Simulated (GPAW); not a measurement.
Crystal: CaS (Oldhamite).

```
Ca S
1.0
     0.00000    2.84300    2.84300
     2.84300    0.00000    2.84300
     2.84300    2.84300    0.00000
Ca S
1 1
Direct
  0.00000 0.00000 0.00000
  0.50000 0.50000 0.50000
```

Base run:

| Quantity | Value |
| --- | --- |
| Program | GPAW 26.7.0 |
| Functional | LDA |
| Potentials or basis | the program's PAW data sets (release 1.2.1) made for this functional |
| Cutoff | 450 eV |
| Basis | pw |
| k mesh | 7 × 7 × 7 |
| Occupations | fermi-dirac, width 0.05 eV |
| Spin | no spin polarisation |

Its results: band gap on the k mesh 2.23 eV, indirect (least direct gap 3.04 eV); pressure -3.8 GPa.

**Question.** The run is repeated on the same cell with these changes: functional from LDA to PBE; potentials or basis from the program's PAW data sets (release 1.2.1) made for this functional to GPAW PAW data sets (gpaw-data 1.2.1). What comes out?

**Answer.** Band gap on the k mesh 2.44 eV, indirect (least direct gap 3.23 eV); pressure 0.8 GPa.

Caveats: the cutoff is short for stress and forces, so pressures can be off by a GPa or more; an odd mesh through Γ misses points on the zone boundary, where band edges often lie.

Wall times with 2 atoms in the input: LDA single point, 2.5 s on one thread of AMD EPYC 9R45 (Zen 5); PBE single point, 6.5 s on one thread of Intel Xeon Platinum 8488C (Sapphire Rapids). This isn't a like-for-like benchmark. The hosts were shared with other jobs, which can slow a run.
